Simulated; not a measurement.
**¹¹⁵In fingerprints of the forms of InHO2**

Level of theory: DFT, PBE, plane waves and PAW, scalar-relativistic, 420 eV cutoff. Q(¹¹⁵In) = 772.0 mb, I = 9/2. The cells come from the Materials Project (computed, not necessarily observed phases), with the atoms as given. Spin–orbit coupling is left out.

(1) Rank the structures by their largest ¹¹⁵In |C_Q|, smallest first.
A. P2_13, 16 atoms in the cell run; In site: 6 O at 2.19–2.28 Å
B. Pa-3, 16 atoms in the cell run; In site: 6 O at 2.23 Å

Results:

(1) B (102 MHz), A (128 MHz).

Of two timed runs behind this, the shorter took 8 s of wall time and the longer 9.6 s, on one thread of AMD EPYC 7R13 (Zen 3) or Intel Xeon Platinum 8488C (Sapphire Rapids). Shared hosts; development build.
